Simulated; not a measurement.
# HfS2 (P-3m1): phonon calculation by finite displacements

How does HfS2 (P-3m1) vibrate, and is it dynamically stable? A script is to give a phonon calculation by finite displacements; the system is HfS2 (P-3m1).

Computed with the Python package of the program. Level of theory: DFT PBE, plane waves, PAW.

**The experiment to reproduce.**

HfS₂, 1T phase (P-3m1): measured values for comparison with calculation

The lattice constants are a = 3.63 Å and c = 5.86 Å for the bulk crystal, quoted from earlier experiment [1, 2]. They suit a check of the relaxed one-layer cell, where c mainly tests the treatment of interlayer dispersion forces.

For the fundamental gap, which is indirect, the quoted experimental values are 1.96, 1.87 and 1.80 eV [1, 2]. This spread of 0.16 eV limits how finely a computed gap can be judged.

The absorption edge of bulk-like flakes moves by −5.13 meV/kbar under hydrostatic pressure at room temperature [1, 2]. The edge was found by extrapolating the squared absorption to zero, and the slope comes from a linear fit. With the help of calculations, the edge is attributed to the direct transition at Γ [1, 2]. The coefficient should therefore be set beside the computed shift of that transition, not that of the indirect gap.

Raman scattering on bulk crystals grown by vapour transport gives linear pressure coefficients of 2.14 cm⁻¹/GPa for the Eg mode, below the first pressure-driven transition, and 4.36 cm⁻¹/GPa for A1g, both at room temperature [3]. Calculated slopes are best taken from 1T cells relaxed at each pressure.

A refractive index of about 2.5 across the measured visible range was derived from the reflectance of a thick flake [4]. It is a single rough value for the whole range, and the reflectance of about 5.6% quoted with it does not match such an index, so it should not be used to judge a calculation.

Sources

[1] "Stress-Tuned Optical Transitions in Layered 1T-MX2 (M= Hf, Zr, Sn; X= S, Se) Crystals" (2022, arXiv:2210.12074)
[2] "Stress-Tuned Optical Transitions in Layered 1T-MX2 (M=Hf, Zr, Sn; X=S, Se) Crystals" (2022, doi:10.3390/nano12193433)
[3] "Pressure-driven phase transitions in bulk HfS$_2$" (2021, arXiv:2110.10991)
[4] "Strain-engineered inverse charge-funnelling in layered semiconductors" (2018, arXiv:1801.09434)

The values used for the comparison:

From “Stress-Tuned Optical Transitions in Layered 1T-MX2 (M= Hf, Zr, Sn; X= S, Se) Crystals”, 2022, arxiv:2210.12074, for a bulk crystal of HfS2: band gap 1.96 eV (indirect).

The results are compared with them further down.

## 1. The structure

It takes space group P-3m1 (No. 164, trigonal). Conventional cell: a = 3.640 Å, b = 3.640 Å, c = 6.056 Å, α = 90.00°, β = 90.00°, γ = 120.00°. Hf (site symmetry -3m) is surrounded by 6 S at 2.54 Å. S (site symmetry 3m) has 3 Hf at 2.54 Å as nearest neighbours.

The script holds or builds the structure itself.

## 2. The script

The input, phonons_hfs2.py:

```python
# -*- coding: utf-8 -*-
"""Harmonic phonons of HfS2."""

from pathlib import Path
import warnings

import dft as az
import numpy as np

warnings.simplefilter("ignore", az.DeckWarning)

vectors = np.array([
    [3.63966418, 0.0, 0.0],
    [-1.81983209, 3.15204164, 0.0],
    [0.0, 0.0, 6.05556247],
])
hfs2 = (
    az.Lattice.of(vectors)
    .atom("Hf", (0.0, 0.0, 0.0))
    .atom("S", (2 / 3, 1 / 3, 0.76395205))
    .atom("S", (1 / 3, 2 / 3, 0.23604795))
)

# the cell itself: zone-centre modes alone
calc = (
    hfs2.calculation()
    .occupations("gaussian")
    .basis(550)
    .kpoints(6, 6, 3)
    .phonons("fd", supercell=1, amplitude=0.03)
)
outcome = calc.run(runs_dir="out")
folder = Path(outcome.output_folder) / "results"
ph = outcome.phonons

for mode, w in enumerate(ph.gamma_omega_inv_cm, start=1):
    print(f"Gamma mode {mode:2d}: {w:8.1f} 1/cm  {w / 33.35641:7.3f} THz")
print(f"{ph.n_members} displaced supercells, sum-rule residual {ph.asr_residual_pre_ev_ang2:.1e} eV/A^2")
optical = np.sort(ph.gamma_omega_inv_cm)
print("imaginary modes at Gamma:", int((optical < -10).sum()), "- highest mode", round(float(optical[-1]), 1), "1/cm")
```

## 3. The calls as engine input

The engine receives this input:

```yaml
crystal:
  lattice:
    - [3.63966418, 0.0, 0.0]
    - [-1.81983209, 3.15204164, 0.0]
    - [0.0, 0.0, 6.05556247]
  atoms:
    - { symbol: Hf, position: [0.0, 0.0, 0.0] }
    - { symbol: S, position: [0.6666666666666666, 0.3333333333333333, 0.76395205] }
    - { symbol: S, position: [0.3333333333333333, 0.6666666666666666, 0.23604795] }
basis:
  ecutwfc: 550.0
kpoints:
  mp_grid:
    grid: [6, 6, 3]
scf:
  occupations:
    method: gaussian
phonons:
  method: fd
  supercell: [1, 1, 1]
  amplitude: 0.03
```

## 4. Launch

On the command line:

```sh
python phonons_hfs2.py
```

Standard output:

```text
RunWarning: on the 20×20×10 q-mesh 15 entries of the irreducible table, 6.750e-3 modes per cell, the lowest at 0.00 cm⁻¹, stand at or below zero and are read as no rigid motion or as one in doubt: the zero-point energy, F, S and C_V leave that weight out. The structure may be unstable at those wave vectors; or the [...]
Gamma mode  1:      0.0 1/cm    0.000 THz
Gamma mode  2:      0.0 1/cm    0.000 THz
Gamma mode  3:      0.0 1/cm    0.000 THz
Gamma mode  4:    148.3 1/cm    4.447 THz
Gamma mode  5:    148.3 1/cm    4.447 THz
Gamma mode  6:    259.8 1/cm    7.788 THz
Gamma mode  7:    259.8 1/cm    7.788 THz
Gamma mode  8:    301.6 1/cm    9.040 THz
Gamma mode  9:    322.3 1/cm    9.664 THz
3 displaced supercells, sum-rule residual 1.4e-02 eV/A^2
imaginary modes at Gamma: 0 - highest mode 322.3 1/cm
```

(Warnings from the package without file and line, shortened.)

Run time: 30 s. Hardware: 1 thread of Arm Neoverse V1, shared host; peak memory 0.46 GiB.

## 5. The run's own record

The report of the run holds:

```
                                                                  item         value
                                                     SCF cycles in all            34
                                                       k-points solved            17
                                                           plane waves          2009
                                                                 bands            23
                                                     valence electrons            38
                                                      free energy (eV)  -17530.18007
                                                      Fermi level (eV)         9.017
lowest empty less highest filled level on the mesh, by band count (eV)         1.262
```

## 6. Phonon frequencies

Frequencies in cm⁻¹ (negative: imaginary):

| q | frequencies |
| --- | --- |
| 0.000 0.000 0.000 | 0 0 0 148 148 260 260 302 322 |

## 7. What came out

```
                       quantity                                value
                    free energy  -17530.1801 eV (-5843.3934 eV/atom)
                gap on the mesh                              1.26 eV
                  largest force                           0.208 eV/Å
              highest frequency                             322 cm⁻¹
imaginary modes at these points                                 none
```

In words: The long-range field of a polar crystal is left out, so longitudinal optical modes near Γ lie too low. No mode at these points is imaginary. Only Γ is listed, so instabilities elsewhere in the zone are not shown. The highest lies at 322 cm⁻¹ (9.7 THz). On the mesh the gap is 1.26 eV; the true edges may lie between its points. A measured gap of HfS2 is 1.96 eV (indirect; quoted in “Stress-Tuned Optical Transitions in Layered 1T-MX2 (M= Hf, Zr, Sn; X= S, Se) Crystals”, 2022, arxiv:2210.12074); the calculated 1.26 eV misses it by -35.6 %. Semilocal functionals underestimate gaps, which is the main cause of such a shortfall; excitons and temperature, left out, lower measured gaps and so can't explain it. Forces reach 0.21 eV/Å, so the atoms aren't at rest. Caveats:
- The run is spin-unpolarised.
- The cell isn't relaxed first, so the values belong to this volume.
- Spin-orbit coupling, which matters for elements this heavy, is left out.
- No functional is typed, so the default, PBE, holds.
- No non-analytic term is added, so at the zone centre the longitudinal optical modes of a polar crystal aren't split off.
- This cell is a computed structure, which may not be the phase found in nature.
- The structure is taken as given and the supercell is small; imaginary modes can come from an unrelaxed or unstable start.
- The script silences the program's warnings, which a real study should read.
